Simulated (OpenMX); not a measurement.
# ZnS (Wurtzite-2H) (P6_3mc) in OpenMX: band structure with PBE

Aim: the band structure of ZnS (Wurtzite-2H) with PBE.

Everything below comes from runs of OpenMX 3.8.5. Logs are shortened: lines on timing, memory, paths and dates and some standing lists are left out, and cuts for length are marked.

**Measured values to compare with.**

From a printed reference work, monograph, for a bulk crystal of ZnS at 4 K: band gap 3.911 eV (direct).

The runs below are set against these values where they give the same quantity.

## 1. Starting point

It takes space group P6_3mc (No. 186, hexagonal). Conventional cell: a = 3.811 Å, b = 3.811 Å, c = 6.234 Å, α = 90.00°, β = 90.00°, γ = 120.00°. Zn (site symmetry 3m) is surrounded by 4 S at 2.31 to 2.40 Å. S (site symmetry 3m) has 4 Zn at 2.31 to 2.40 Å as nearest neighbours.

## 2. Band structure, PBE

Input file ZnS.dat:

```
System.CurrrentDirectory             ./
System.Name                          ZnS
DATA.PATH                            ./DFT_DATA13
level.of.stdout                      1
level.of.fileout                     0
Species.Number                       2
<Definition.of.Atomic.Species
  Zn  Zn6.0H-s3p2d2          Zn_PBE13H
  S   S7.0-s2p2d1f1          S_PBE13
Definition.of.Atomic.Species>

Atoms.Number                         4
Atoms.SpeciesAndCoordinates.Unit     FRAC
<Atoms.SpeciesAndCoordinates
    1  Zn    0.6666666667    0.3333333333    0.5000000000  10.000 10.000
    2  Zn    0.3333333333    0.6666666667    0.0000000000  10.000 10.000
    3  S     0.6666666667    0.3333333333    0.8850000000   3.000  3.000
    4  S     0.3333333333    0.6666666667    0.3850000000   3.000  3.000
Atoms.SpeciesAndCoordinates>

Atoms.UnitVectors.Unit               Ang
<Atoms.UnitVectors
     3.8110000000    0.0000000000    0.0000000000
    -1.9055000000    3.3004228138    0.0000000000
     0.0000000000    0.0000000000    6.2340000000
Atoms.UnitVectors>

scf.XcType                           GGA-PBE
scf.SpinPolarization                 off
scf.ElectronicTemperature            580.226
scf.energycutoff                     500.0
scf.maxIter                          100
scf.EigenvalueSolver                 band
scf.Kgrid                            9 9 5
scf.Mixing.Type                      rmm-diisk
scf.Init.Mixing.Weight               0.05
scf.Min.Mixing.Weight                0.001
scf.Max.Mixing.Weight                0.3
scf.Mixing.History                   25
scf.Mixing.StartPulay                8
scf.criterion                        1.0e-8
scf.stress.tensor                    on
MD.Type                              nomd
Band.dispersion                      on
Band.Nkpath                          9
<Band.kpath
   11   0.000000  0.000000  0.000000    0.500000  0.000000  0.000000  G M
    7   0.500000  0.000000  0.000000    0.333333  0.333333  0.000000  M K
   13   0.333333  0.333333  0.000000    0.000000  0.000000  0.000000  K G
    6   0.000000  0.000000  0.000000    0.000000  0.000000  0.500000  G A
   11   0.000000  0.000000  0.500000    0.500000  0.000000  0.500000  A L
    7   0.500000  0.000000  0.500000    0.333333  0.333333  0.500000  L H
   13   0.333333  0.333333  0.500000    0.000000  0.000000  0.500000  H A
    6   0.500000  0.000000  0.500000    0.500000  0.000000  0.000000  L M
    6   0.333333  0.333333  0.000000    0.333333  0.333333  0.500000  K H
Band.kpath>
```

Potentials or basis: OpenMX 2013 PBE set, Zn6.0H-s3p2d2, S7.0-s2p2d1f1, grid cutoff 500 Ry.

Run with:

```
openmx ZnS.dat -nt 1 > ZnS.std
```

ZnS.out:

```text
Required cutoff energy (Ryd) for 3D-grids = 500.0000
      Used cutoff energy (Ryd) for 3D-grids = 513.7927, 513.7927, 501.7958
  Num. of grids of a-, b-, and c-axes = 45, 45, 84

  Num.Grid1.    45
  Num.Grid2.    45
  Num.Grid3.    84

  Cell_Volume =    529.141512647860 (Bohr^3)
  GridVol     =      0.003110767270 (Bohr^3)
  Cell vectors (bohr) of the grid cell (gtv)
    gtv_a =  0.160038794277,  0.000000000000,  0.000000000000
    gtv_b = -0.080019397139,  0.138597661434,  0.000000000000
    gtv_c =  0.000000000000,  0.000000000000,  0.140244664438
    |gtv_a| =  0.160038794277
    |gtv_b| =  0.160038794276
    |gtv_c| =  0.140244664438

***********************************************************

***********************************************************
                  SCF history at MD= 1
***********************************************************

   SCF=   1  NormRD=  1.000000000000  Uele= -69.141207303203
   SCF=   2  NormRD=  1.723415853174  Uele= -69.394598151396
   SCF=   3  NormRD=  1.686590482675  Uele= -69.439309071772
   SCF=   4  NormRD=  0.916417018538  Uele= -70.471227722266
   SCF=   5  NormRD=  0.589945492398  Uele= -70.830258159958
   SCF=   6  NormRD=  0.407987991445  Uele= -70.957360610456
   SCF=   7  NormRD=  0.288496710819  Uele= -71.003160030378
   SCF=   8  NormRD=  0.205282849725  Uele= -71.020706412464
   SCF=   9  NormRD=  0.012774023229  Uele= -71.031381264978
   SCF=  10  NormRD=  0.003785129037  Uele= -71.050016340259
   SCF=  11  NormRD=  0.000908192443  Uele= -71.045168823375
   SCF=  12  NormRD=  0.000038212058  Uele= -71.045459244936
   SCF=  13  NormRD=  0.000006354818  Uele= -71.045416659525
   SCF=  14  NormRD=  0.000002717763  Uele= -71.045417963791
   SCF=  15  NormRD=  0.000000157910  Uele= -71.045419287492
   SCF=  16  NormRD=  0.000000013069  Uele= -71.045419360039
   SCF=  17  NormRD=  0.000000001481  Uele= -71.045419341091
   SCF=  18  NormRD=  0.000000000379  Uele= -71.045419341301

***********************************************************
        Total energy (Hartree) at MD = 1
***********************************************************

  Uele.        -71.045419341301

  Ukin.        243.793322441760
  UH0.       -2387.697904670561
  UH1.           0.030198826127
  Una.        -189.991151482276
  Unl.         -62.393886703527
  Uxc0.        -25.468700993915
  Uxc1.        -25.468700993915
  Ucore.      1980.387408967830
  Uhub.          0.000000000000
  Ucs.           0.000000000000
  Uzs.           0.000000000000
  Uzo.           0.000000000000
  Uef.           0.000000000000
  UvdW           0.000000000000
  Utot.       -466.809414608477

  Note:
[... 19 lines left out ...]
  (see also PRB 72, 045121(2005) for the energy contributions)

  Chemical potential (Hartree)      -0.148925781250

***********************************************************
           Eigenvalues (Hartree) of SCF KS-eq.
***********************************************************

   Chemical Potential (Hatree) =  -0.14892578125000
   Number of States            =  52.00000000000000
   Eigenvalues
              Up-spin           Down-spin

   kloop=0
   k1=  -0.44444 k2=  -0.44445 k3=  -0.40000

    1   -4.79470409412933  -4.79470409412933
    2   -4.79469047625290  -4.79469047625290
    3   -3.11087242321600  -3.11087242321600
    4   -3.11083107536352  -3.11083107536352
    5   -3.11081927889277  -3.11081927889277
    6   -3.11079182074708  -3.11079182074708
[... 24 lines left out ...]
   31    0.08163698896315   0.08163698896315
   32    0.13265042715636   0.13265042715636
   [... 46 higher levels ...]
[... 6 lines left out ...]
    3   -3.11091936655432  -3.11091936655432
    4   -3.11086317285261  -3.11086317285261
    5   -3.11078256693831  -3.11078256693831
    6   -3.11076967043294  -3.11076967043294
[... 24 lines left out ...]
   31    0.05972859602081   0.05972859602081
   32    0.13507092427943   0.13507092427943
   [... 46 higher levels ...]

   [... 200 further k-points ...]

   kloop=202
   k1=   0.00000 k2=  -0.00000 k3=   0.00000

    1   -4.79471664231715  -4.79471664231715
    2   -4.79456286517663  -4.79456286517663
    3   -3.11102677329836  -3.11102677329836
    4   -3.11101658216939  -3.11101658216939
    5   -3.11093298907847  -3.11093298907847
    6   -3.11092288574941  -3.11092288574941
[... 24 lines left out ...]
   31    0.04713200538741   0.04713200538741
   32    0.08490116976352   0.08490116976352
   [... 46 higher levels ...]

***********************************************************
                   Mulliken populations
***********************************************************

  Total spin moment (muB)   0.000000000

                    Up spin      Down spin     Sum           Diff
      1   Zn      9.876453870  9.876453870  19.752907739   0.000000000
      2   Zn      9.876453870  9.876453870  19.752907739   0.000000000
      3    S      3.123546130  3.123546130   6.247092261   0.000000000
      4    S      3.123546130  3.123546130   6.247092261   0.000000000

 Sum of MulP: up   =    26.00000 down          =    26.00000
              total=    52.00000 ideal(neutral)=    52.00000

  Decomposed Mulliken populations

    1   Zn          Up spin      Down spin     Sum           Diff
            multiple
  s           0    0.999608463  0.999608463   1.999216926   0.000000000
   sum over m      0.999608463  0.999608463   1.999216926   0.000000000
  s           1    0.372186610  0.372186610   0.744373219   0.000000000
   sum over m      0.372186610  0.372186610   0.744373219   0.000000000
  s           2   -0.004219451 -0.004219451  -0.008438903   0.000000000
   sum over m     -0.004219451 -0.004219451  -0.008438903   0.000000000
   sum over m+mul  1.367575621  1.367575621   2.735151242   0.000000000
  px          0    0.999630356  0.999630356   1.999260713   0.000000000
  py          0    0.999640831  0.999640831   1.999281662   0.000000000
  pz          0    0.999621567  0.999621567   1.999243134   0.000000000
   sum over m      2.998892754  2.998892754   5.997785509   0.000000000
  px          1    0.164083064  0.164083064   0.328166128   0.000000000
  py          1    0.164210083  0.164210083   0.328420165   0.000000000
  pz          1    0.150064410  0.150064410   0.300128821   0.000000000
   sum over m      0.478357557  0.478357557   0.956715114   0.000000000
   sum over m+mul  3.477250311  3.477250311   6.954500623   0.000000000
  d3z^2-r^2   0    0.987666145  0.987666145   1.975332289   0.000000000
  dx^2-y^2    0    0.987340732  0.987340732   1.974681464   0.000000000
  dxy         0    0.987395104  0.987395104   1.974790208   0.000000000
  dxz         0    0.989908230  0.989908230   1.979816460   0.000000000
  dyz         0    0.989909036  0.989909036   1.979818073   0.000000000
   sum over m      4.942219247  4.942219247   9.884438493   0.000000000
  d3z^2-r^2   1    0.018656219  0.018656219   0.037312438   0.000000000
  dx^2-y^2    1    0.017471548  0.017471548   0.034943096   0.000000000
  dxy         1    0.017498130  0.017498130   0.034996260   0.000000000
  dxz         1    0.017888620  0.017888620   0.035777241   0.000000000
  dyz         1    0.017894173  0.017894173   0.035788346   0.000000000
   sum over m      0.089408690  0.089408690   0.178817381   0.000000000
   sum over m+mul  5.031627937  5.031627937  10.063255874   0.000000000
[... 33 lines left out ...]
    3    S          Up spin      Down spin     Sum           Diff
            multiple
  s           0    0.904241592  0.904241592   1.808483185   0.000000000
   sum over m      0.904241592  0.904241592   1.808483185   0.000000000
  s           1   -0.004637443 -0.004637443  -0.009274887   0.000000000
   sum over m     -0.004637443 -0.004637443  -0.009274887   0.000000000
   sum over m+mul  0.899604149  0.899604149   1.799208298   0.000000000
  px          0    0.736568591  0.736568591   1.473137181   0.000000000
  py          0    0.736523447  0.736523447   1.473046893   0.000000000
  pz          0    0.745645860  0.745645860   1.491291720   0.000000000
   sum over m      2.218737898  2.218737898   4.437475795   0.000000000
  px          1   -0.003269659 -0.003269659  -0.006539319   0.000000000
  py          1   -0.003281543 -0.003281543  -0.006563085   0.000000000
  pz          1   -0.006308834 -0.006308834  -0.012617668   0.000000000
   sum over m     -0.012860036 -0.012860036  -0.025720072   0.000000000
   sum over m+mul  2.205877861  2.205877861   4.411755723   0.000000000
  d3z^2-r^2   0    0.012219189  0.012219189   0.024438377   0.000000000
  dx^2-y^2    0    0.012075933  0.012075933   0.024151866   0.000000000
  dxy         0    0.012073036  0.012073036   0.024146072   0.000000000
  dxz         0    0.009926336  0.009926336   0.019852672   0.000000000
  dyz         0    0.009926403  0.009926403   0.019852806   0.000000000
   sum over m      0.056220897  0.056220897   0.112441793   0.000000000
   sum over m+mul  0.056220897  0.056220897   0.112441793   0.000000000
  f5z^2-3r^2  0   -0.003356927 -0.003356927  -0.006713854   0.000000000
  f5xz^2-xr^2 0   -0.010343568 -0.010343568  -0.020687136   0.000000000
  f5yz^2-yr^2 0   -0.010358023 -0.010358023  -0.020716046   0.000000000
  fzx^2-zy^2  0    0.000900427  0.000900427   0.001800853   0.000000000
  fxyz        0    0.000896819  0.000896819   0.001793637   0.000000000
  fx^3-3*xy^2 0   -0.016634637 -0.016634637  -0.033269274   0.000000000
  f3yx^2-y^3  0    0.000739133  0.000739133   0.001478265   0.000000000
   sum over m     -0.038156777 -0.038156777  -0.076313553   0.000000000
   sum over m+mul -0.038156777 -0.038156777  -0.076313553   0.000000000

    4    S          Up spin      Down spin     Sum           Diff
            multiple
  s           0    0.904241592  0.904241592   1.808483185   0.000000000
   sum over m      0.904241592  0.904241592   1.808483185   0.000000000
  s           1   -0.004637443 -0.004637443  -0.009274887   0.000000000
   sum over m     -0.004637443 -0.004637443  -0.009274887   0.000000000
   sum over m+mul  0.899604149  0.899604149   1.799208298   0.000000000
  px          0    0.736568591  0.736568591   1.473137181   0.000000000
  py          0    0.736523447  0.736523447   1.473046893   0.000000000
  pz          0    0.745645860  0.745645860   1.491291720   0.000000000
   sum over m      2.218737898  2.218737898   4.437475795   0.000000000
  px          1   -0.003269659 -0.003269659  -0.006539319   0.000000000
  py          1   -0.003281543 -0.003281543  -0.006563085   0.000000000
  pz          1   -0.006308834 -0.006308834  -0.012617668   0.000000000
   sum over m     -0.012860036 -0.012860036  -0.025720072   0.000000000
   sum over m+mul  2.205877861  2.205877861   4.411755723   0.000000000
  d3z^2-r^2   0    0.012219189  0.012219189   0.024438377   0.000000000
  dx^2-y^2    0    0.012075933  0.012075933   0.024151866   0.000000000
  dxy         0    0.012073036  0.012073036   0.024146072   0.000000000
  dxz         0    0.009926336  0.009926336   0.019852672   0.000000000
  dyz         0    0.009926403  0.009926403   0.019852806   0.000000000
   sum over m      0.056220897  0.056220897   0.112441793   0.000000000
   sum over m+mul  0.056220897  0.056220897   0.112441793   0.000000000
  f5z^2-3r^2  0   -0.003356927 -0.003356927  -0.006713854   0.000000000
  f5xz^2-xr^2 0   -0.010343568 -0.010343568  -0.020687136   0.000000000
  f5yz^2-yr^2 0   -0.010358023 -0.010358023  -0.020716046   0.000000000
  fzx^2-zy^2  0    0.000900427  0.000900427   0.001800853   0.000000000
  fxyz        0    0.000896819  0.000896819   0.001793637   0.000000000
  fx^3-3*xy^2 0   -0.016634637 -0.016634637  -0.033269274   0.000000000
  f3yx^2-y^3  0    0.000739133  0.000739133   0.001478265   0.000000000
   sum over m     -0.038156777 -0.038156777  -0.076313553   0.000000000
   sum over m+mul -0.038156777 -0.038156777  -0.076313553   0.000000000

***********************************************************
       xyz-coordinates (Ang) and forces (Hartree/Bohr)
***********************************************************

<coordinates.forces
  4
    1    Zn     1.90550   1.10014   3.11700   0.000137007147 -0.000054045420  0.007005264033
    2    Zn    -0.00000   2.20028   0.00000  -0.000137005770  0.000054044950  0.007005264036
    3     S     1.90550   1.10014   5.51709   0.000151118546 -0.000062276931 -0.006975889525
    4     S    -0.00000   2.20028   2.40009  -0.000151119930  0.000062277402 -0.006975889530
coordinates.forces>

***********************************************************
       Fractional coordinates of the final structure
***********************************************************

     1     Zn     0.66666666670000   0.33333333330000   0.50000000000000
     2     Zn     0.33333333330000   0.66666666670000   0.00000000000000
     3      S     0.66666666670000   0.33333333330000   0.88500000000000
     4      S     0.33333333330000   0.66666666670000   0.38500000000000
```

Wall time 3 min (1 thread of Arm Neoverse V1, shared host); peak memory 1.2 GiB.

What came out:

| Property | Result |
| --- | --- |
| Free energy | -12702.5313 eV |
| Pressure | 5.4 GPa |
| Largest force | 0.360 eV/Å |
| Band gap on the k mesh | 2.47 eV, direct |
| Band gap along the path | 2.47 eV, direct |
| Mulliken charges | Zn +0.25; S -0.25 e |

Forces in eV/Å, atoms in the order of the input:
```
Zn   0.007 -0.003  0.360
Zn  -0.007  0.003  0.360
S    0.008 -0.003 -0.359
S   -0.008  0.003 -0.359
```

Levels at the corners of the path, in eV from the valence-band top:
```
point  band 23  band 24  band 25  band 26  band 27  band 28  band 29  band 30
    Γ    -0.89    -0.03    -0.02     0.00     2.47     3.14     6.28     6.28
    M    -3.17    -2.28    -1.57    -1.01     3.71     4.40     5.27     7.19
    K    -3.90    -2.25    -2.23    -2.23     4.58     6.04     6.04     8.03
    Γ    -0.89    -0.03    -0.02     0.00     2.47     3.14     6.28     6.28
    A    -0.47    -0.47    -0.47    -0.47     3.66     3.66     6.74     6.74
    L    -1.69    -1.69    -1.54    -1.54     3.74     3.74     5.22     5.22
    H    -3.15    -3.15    -1.27    -1.27     4.61     4.61     6.65     6.65
  A|L    -0.47    -0.47    -0.47    -0.47     3.66     3.66     6.74     6.74
  M|K    -3.17    -2.28    -1.57    -1.01     3.71     4.40     5.27     7.19
    H    -3.15    -3.15    -1.27    -1.27     4.61     4.61     6.65     6.65
```

Caveat: Mulliken charges move with the basis; the basis of atomic orbitals isn't converged, which shifts pressures, moduli and gaps.

## 3. Comparison with measurements

Step 2. Measured gap of ZnS: 3.911 eV (direct; 4 K; a printed reference work, monograph). This calculation gives 2.47 eV (-1.44 eV). The value is that of PBE in an atomic basis (OpenMX 2013 PBE set, Zn6.0H-s3p2d2, S7.0-s2p2d1f1, grid cutoff 500 Ry), whose error adds to the functional's,, without temperature or zero-point motion. Semilocal functionals fall short of measured gaps as a rule.
